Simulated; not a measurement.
## A run on TiO$_{2}$ that went wrong

Intended: TiO$_{2}$, PBE, plane waves and PAW. The input:

```yaml
crystal:
  lattice:
    - [2.706034, -2.706655, 0.0]
    - [2.706034, 2.706655, 0.0]
    - [-2.633531, 0.0, 4.796637]
  atoms:
    - { symbol: Ti, position: [0.13411, 0.86589, 0.25] }
    - { symbol: Ti, position: [0.86589, 0.13411, 0.75] }
    - { symbol: O, position: [0.331221, 0.088755, 0.667149] }
    - { symbol: O, position: [0.668779, 0.911245, 0.332851] }
    - { symbol: O, position: [0.911245, 0.668779, 0.832851] }
    - { symbol: O, position: [0.088755, 0.331221, 0.167149] }
basis:
  ecutwfc: 420
kpoints:
  mp_grid: { grid: [8, 8, 6] }
hamiltonian:
  xc: pbe
scf:
  occupations: { method: gaussian, width: 0.02 }
  max_iter: 12
  convergence: { dr2_threshold: "1e-19 eV" }
output:
  forces: true
  stress: true
  eigenvalues: true
```

Command:

```bash
dft run input.yaml --threads 1 --pin off --max-ram 2560MiB --backend cpu --events-out ev --progress --plain --runs-dir out
```

From the log (HF is the Harris–Foulkes energy, dr2 the density residual in eV):

```text
Pseudopotential: Ti, paw, valence charge 12, recommended cutoff 420 eV (normal)
Pseudopotential: O, paw, valence charge 6, recommended cutoff 420 eV (normal)
Crystal: 6 atoms, lattice volume = 70.264 Å³
Basis set: ecut = 420 eV, 1363 PW (Γ), exchange–correlation on 54×54×80 points (8 copies of the dense FFT grid, shifted against one another)
Bands: 30, of which v1, the nominal top of the filled ones, is band 24 counted from 1 (23 counted from 0)
Symmetry: 4 space group operations
Space group: C2/c (ITA 15), of the structure as read, at distance tolerance 4.1e-5 Å
k-points: 114 of 384
Initial density: superposition of atomic densities, corrected by the library's trained network
SCF iter   1: HF=-7277.485506 eV  Δρ=3.10e-3  dr2=2.04e-3
SCF iter   2: HF=-7277.486746 eV  Δρ=1.66e-3  dr2=5.98e-4
SCF iter   3: HF=-7277.487309 eV  Δρ=8.08e-4  dr2=3.05e-4
automatic band count: iteration 3 solves 29 bands in place of 30: the levels show a gap, and the empty bands left out lie too high to hold charge; the band table lists the bands solved (type scf.n_extra_bands for more)
SCF iter   4: HF=-7277.487389 eV  Δρ=1.37e-4  dr2=9.92e-6
   ...
SCF iter  10: HF=-7277.487363 eV  Δρ=2.98e-8  dr2=7.94e-13
SCF iter  11: HF=-7277.487363 eV  Δρ=1.50e-8  dr2=1.80e-13
SCF iter  12: HF=-7277.487363 eV  Δρ=2.78e-9  dr2=4.31e-15
automatic band count: iteration 12 solves 30 bands in place of 29: the SCF can't look for a level among the bands left out, or has no iteration left to take one in, so it keeps every band
Error: did not converge after 12 iterations: dr2 = 4.31e-15 (threshold 1.00e-19), under the density mixer `msr1`, which `scf.mixing.algorithm: auto` chose by the deck's other keys (type `scf.mixing.algorithm: msr1` to keep it); raise `scf.max_iter`, which need not help a stalled SCF …
```

**Question.** Which fault does the input hold?
A. Fixed occupations on a metal
B. Starting moments without spin polarisation
C. Cartesian positions typed as fractional ones
D. A cutoff far under the potentials' need
E. An SCF threshold too tight for the iterations allowed

**Answer.** E. The residual can't fall so far within the iterations allowed. The cure is the default threshold.

Mended input, as a difference:

```diff
 scf:
-  max_iter: 12
-  convergence: { dr2_threshold: "1e-19 eV" }
```

With the mended input the run converges and gives a pressure of -1.66 GPa, a largest force of 0.128 eV/Å, a gap on the mesh of 2.07 eV.

The mended run took 37 s on 1 thread of Intel(R) Xeon(R) Processor @ 2.50GHz (Skylake/Cascade Lake) (shared host), peak memory 0.47 GiB.